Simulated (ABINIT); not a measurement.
The system is SmP.

```
CELL_PARAMETERS angstrom
0.00000 2.88000 2.88000
2.88000 0.00000 2.88000
2.88000 2.88000 0.00000
ATOMIC_POSITIONS crystal
Sm 0.00000 0.00000 0.00000
P 0.50000 0.50000 0.50000
```

```yaml
Program: ABINIT 10.8.3 (patched build)
Task: relaxation of cell and atoms
Functional: LDA
Potentials_or_basis: JTH PAW LDA v2.0
Cutoff: 544 eV
k_mesh: 6 × 6 × 6
Occupations: fermi-dirac, width 0.05 eV
Spin: collinear spin, ferromagnetic start
Starting_moments: "[5.0, 0.0] μB"
```

At the start: pressure -2.6 GPa; volume 23.89 Å³/atom.

Problem. How do energy, volume and symmetry change on relaxing?

Solution. Over 5 steps the energy falls by 7.5 meV/atom and the volume is 22.99 Å³/atom (-3.7 %); space group Fm-3m (No. 225, to 0.05 Å); moment 5.19 μB per cell.

Step by step:
```tsv
step	energy change (eV)	largest force (eV/Å)	pressure (GPa)	volume (Å³)
1	0.0000	0.0000	-2.58	47.78
2	-0.0055	0.0000	-2.09	47.40
3	-0.0150	0.0000	0.15	45.89
4	-0.0150	0.0000	-0.01	45.99
5	-0.0150	0.0000	0.00	45.98
```

Final structure:
```
Sm P
1.0
     0.00000    2.84355    2.84355
     2.84355    0.00000    2.84355
     2.84355    2.84355    0.00000
Sm P
1 1
Direct
  0.00000 0.00000 0.00000
  0.50000 0.50000 0.50000
```

Caveat: the magnetic or orbital state may not be the lowest; without U or exact exchange the f levels are misplaced, which can close gaps and shift moments and volumes.

Run time: the LDA cell relaxation behind this (2 atoms in its input) took 3.9 min of wall time on one thread of Arm Neoverse V2. Launch command: `abinit run.abi > log 2>&1`. The host was shared with other jobs.
